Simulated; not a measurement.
# Si (diamond type): how the settings move a single-point run

Aim: see which settings change the result for Si (diamond type), by how much, and at what cost.

Computed with an electronic-structure code (reference: DFT, PBE, PAW with the program's default frozen-core files, scalar-relativistic, unless a step's input says otherwise).

1 further run of the same task is left out (it didn't finish).

### Step 1. The starting structure

Symmetry: Fd-3m, No. 227, cubic system. Conventional cell: a = 5.471 Å, b = 5.471 Å, c = 5.471 Å, α = 90.00°, β = 90.00°, γ = 90.00°. Si (site symmetry -43m) is surrounded by 4 Si at 2.37 Å.

Structure file:

```cif
data_structure
_symmetry_space_group_name_H-M 'P 1'
_symmetry_Int_Tables_number 1
_cell_length_a 3.8685
_cell_length_b 3.8685
_cell_length_c 9.4760
_cell_angle_alpha 90.000
_cell_angle_beta 90.000
_cell_angle_gamma 120.000
_cell_volume 122.81
loop_
_atom_site_label
_atom_site_type_symbol
_atom_site_fract_x
_atom_site_fract_y
_atom_site_fract_z
_atom_site_occupancy
Si1 Si 0.33333 0.66667 0.20833 1
Si2 Si 0.66667 0.33333 0.54167 1
Si3 Si 0.00000 0.00000 0.87500 1
Si4 Si 0.00000 0.00000 0.12500 1
Si5 Si 0.33333 0.66667 0.45833 1
Si6 Si 0.66667 0.33333 0.79167 1
```

### Step 2. Reference

File input.yaml:

```yaml
crystal:
  lattice:
    - [0.0, 2.7354715901, -2.7354715901]
    - [-2.7354715901, 0.0, 2.7354715901]
    - [5.4709431802, 5.4709431802, 5.4709431802]
  atoms:
    - { symbol: Si, position: [0.333333333, 0.666666667, 0.208333333] }
    - { symbol: Si, position: [0.666666667, 0.333333333, 0.541666667] }
    - { symbol: Si, position: [0.0, 0.0, 0.875] }
    - { symbol: Si, position: [0.0, 0.0, 0.125] }
    - { symbol: Si, position: [0.333333333, 0.666666667, 0.458333333] }
    - { symbol: Si, position: [0.666666667, 0.333333333, 0.791666667] }
kpoints:
  mp_grid: { grid: [9, 9, 4] }
scf:
  occupations: { method: fermi_dirac, width: 0.02 }
hamiltonian:
  xc: pbe
  pseudopotentials: { kind: paw }
output:
  forces: true
  stress: true
  eigenvalues: true
```

The run is started by

```console
$ dft run input.yaml --threads 3 --pin off --max-ram 8192MiB --backend cpu --events-out ev --progress --plain --runs-dir out
```

### Step 3. Variant: scf.algorithm density_mixing

input.yaml: that of step 2 with these lines changed.

```diff
@@ -16,2 +16,3 @@
   occupations: { method: fermi_dirac, width: 0.02 }
+  algorithm: density_mixing
 hamiltonian:
```

What does the calculation give? Wanted: for each run, ending; energy change; pressure; gap; force.

As calculated:

| run | ending | energy change | pressure (GPa) | gap (eV) | force (eV/Å) | cycles | time |
| --- | --- | --- | --- | --- | --- | --- | --- |
| reference | converged | 0 | 0.0 | 0.70 | 0.00 | 6 | 1.8 s |
| 1: scf.algorithm density_mixing | converged | 0.0 meV/atom | 0.0 | 0.70 | 0.00 | 6 | 1.8 s |

Residual by cycle in the longest SCF loop of each run; runs are numbered as in the table. The quantity is the density residual dr2, in eV.

| cycle | reference | run 1 |
| --- | --- | --- |
| 1 | 0.00129 | 0.00129 |
| 2 | 3.9e-4 | 3.9e-4 |
| 3 | 1.1e-5 | 1.1e-5 |
| 4 | 9.1e-7 | 9.1e-7 |
| 5 | 1.5e-8 | 1.5e-8 |
| 6 | 2.0e-9 | 2.0e-9 |

**Reading.** Energy and cycle count are those of the reference, so the change (solver) left the result and the number of cycles as they were.

**Sources of the measured values.**

Silicon, diamond-cubic phase (Si-I, Fd-3m): measured properties

Q: What are the lattice dimensions?
A: X-ray diffraction at room temperature on 99.999% pure silicon compressed in helium gives a zero-pressure volume of 20.021 ± 0.001 Å³ per atom from a Vinet fit [2]. A Birch–Murnaghan fit to the same data gives about 0.01 Å³ less [2], so the choice of equation outweighs the quoted error. EXAFS on a reference crystal gives a Si–Si distance of 2.355 ± 0.003 Å [8]. A static calculation omits zero-point expansion, which enlarges the volume by roughly 0.5%; thermal expansion up to room temperature adds much less.

Q: How stiff is the crystal?
A: Phonon imaging of an undoped [100] platelet at ambient conditions gives C₁₁ = 165.7, C₁₂ = 63.9 and C₄₄ = 79.5 GPa, from a fit that leaves out the undetected fast transverse mode [6]. At 7.75 GPa the constants are 196.9, 104 and 80 GPa [6]. The ambient set implies a bulk modulus near 98 GPa, the usual value. The Vinet fit gives 101.5 ± 0.3 GPa with a pressure derivative of 3.43 ± 0.05 [2]; this derivative is unusually low (about 4.2 is usual), and since the two parameters are correlated, they are best used together. For the third-order combination C₁₁₁ + 2C₁₁₂, phonon imaging gives −1860 GPa, beside −1854 and −1729 GPa quoted from earlier experiments [6].

Q: What is the band gap?
A: The indirect optical gap is 1.1230 ± 0.0023 eV at 293 K, measured by transmittance on a non-irradiated, high-resistivity phosphorus-doped crystal [1]. It is the intercept of a straight line fitted to the square root of the absorption coefficient between 1.2 and 1.3 eV [1], so it still contains phonon and exciton energies. Electron–phonon coupling places the gap below that of a static lattice: zero-point motion lowers it by roughly 0.06 eV, and warming to room temperature by roughly another 0.05 eV.

Q: What other spectroscopic values are there?
A: Second-derivative ellipsometry at room temperature places the E₁ and E₂ critical points at 3.4 and 4.3 eV; the silicon wafer lay under a suboxide layer, and the source assigns both features to the wafer [4]. The refractive index, derived from reflectance, is 3.476 ± 0.014 at 1543 nm and 3.441 ± 0.025 at 2140 nm [3]. At 2504 and 3011 nm it is 3.31 and 3.30, each ± 0.16 [3]; this apparent drop lies within the error and should not be read as dispersion. The Raman line of a silicon substrate beneath ReS₂ lies at 520.7 cm⁻¹ at room temperature [5]. In photoemission from clean p-type Si(100), the Si 2p level lies 98.90 ± 0.05 eV below the valence-band edge, which was found by linear extrapolation [7].

Q: Up to what pressure does this phase persist?
A: On compression in helium at room temperature, diffraction peaks of the β-tin and Imma phases appear at 13.1 GPa, alongside those of the diamond phase [2]. This is an onset on loading, and the equilibrium transition pressure may be lower.

Sources

[1] "Influence of radiation damage on the absorption of near-infrared light in silicon" (2019, arXiv:1905.03874)
[2] "Quasi-hydrostatic equation of state of silicon up to 1 megabar at ambient temperature" (2019, doi:10.1038/s41598-019-51931-1)
[3] "Tunable Optical Coherence Tomography in the Infrared Range Using Visible Photons" (2017, arXiv:1710.02343)
[4] "Investigation of physical and electrical properties of a suboxide layer at Si/Si-hexafluoride interface" (2024, doi:10.1038/s41598-024-63377-1)
[5] "Raman vibrational spectra of bulk to monolayer ReS2 with lower symmetry" (2015, arXiv:1502.02835)
[6] "Equation of State, Stability, Anisotropy and Nonlinear Elasticity of Diamond-Cubic (ZB) Silicon by Phonon Imaging at High Pressure" (2010, arXiv:1007.2730)
[7] "Effects of Annealing Ambient on the Characteristics of LaAlO3 Films Grown by Atomic Layer Deposition" (2017, doi:10.1186/s11671-017-1889-z)
[8] "High resolution scanning tunnelling microscopy and extended x-ray-absorption fine structure study of the (533) silicide structure on Cu(001)" (2013, arXiv:1308.2076)

Run times: two timed runs behind this (inputs of 6 atoms) needed 1.8 s of wall time each, on 3 threads of Arm Neoverse V1. The hosts were shared, so the times are rough. The program was a development build.
